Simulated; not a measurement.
# ThH2, space group I4/mmm: a displacement scan with seeded SCF runs

Computed with the DFT code, driven from Python.

Interactive session:
```pycon
>>> import dft
>>> from ase import Atoms
>>> import numpy as np
>>> XC = 'r2SCAN'
>>> CUTOFF_EV = 530
>>> KGRID = (6, 6, 6)
>>> FILLING = 'Fermi-Dirac'
>>> WIDTH_EV = 0.15
>>> atoms = Atoms(
...     ['Th', 'H', 'H'],
...     scaled_positions=[
...         (0.0, 0.0, 0.0),
...         (0.75, 0.25, 0.5),
...         (0.25, 0.75, 0.5),
...     ],
...     cell=[
...         (-2.05, 2.05, 2.515),
...         (2.05, -2.05, 2.515),
...         (2.05, 2.05, -2.515),
...     ],
...     pbc=True,
... )
>>> thh2 = dft.Crystal.from_ase(atoms)
>>> start = np.array(thh2.resolved().sites[2].position)
>>> previous, rows = None, []
>>> for step in range(5):
...     target = start + step * 0.015 * np.eye(3)[2]
...     job = (
...         thh2.move(2, to=target).calculation()
...         .functional(XC)
...         .basis(CUTOFF_EV)
...         .kpoints(*KGRID)
...         .occupations(FILLING, width=WIDTH_EV)
...         .forces()
...     )
...     session = job.session()
...     if previous is not None:
...         session.seed_next_step(previous)
...     previous = session.plan(retain='wavefunctions').execute()
...     rep = previous.report
...     rows.append((step, rep['lagrangian_ev'], float(np.linalg.norm(rep['forces_ev_ang'][2])), rep['n_iterations'], rep['n_symmetry_ops']))
...
True
True
True
True
>>> rows = [(row[0], 1000 * (row[1] - rows[0][1]), *row[2:]) for row in rows]
>>> print('          step          dE meV  force on it eV/A      iterations      operations')
          step          dE meV  force on it eV/A      iterations      operations
>>> for row in rows:
...     print(f'{str(row[0]):>14s}  {row[1]:14.3f}  {row[2]:16.4f}  {row[3]:14d}  {row[4]:14d}')
...
             0           0.000            0.0000               6              16
             1           5.300            0.1849               6               1
             2          21.245            0.3749               6               1
             3          47.973            0.5746               6               1
             4          85.703            0.7887               6               1
```

Reading the output:
- The mesh is modest for a metal, so energies can be off by several to tens of meV an atom and pressures by half a GPa or more; differences at equal mesh fare better.
- The smearing is wide enough that free energy and stress hold a thermal part of the electrons.
- Spin-orbit coupling, which matters for elements this heavy, is left out.
- The structure is a deposited one; some such entries were measured under pressure or heat, so a shift against it needn't be the functional's error alone.
- The first step keeps the crystal's symmetry; the moved atom lowers it.
- Wall time of the script: 78 s on 1 thread of Arm Neoverse V1, with other jobs on the host, peak memory 0.58 GiB.

(Lines on the test bed's own set-up are left out of the output.)
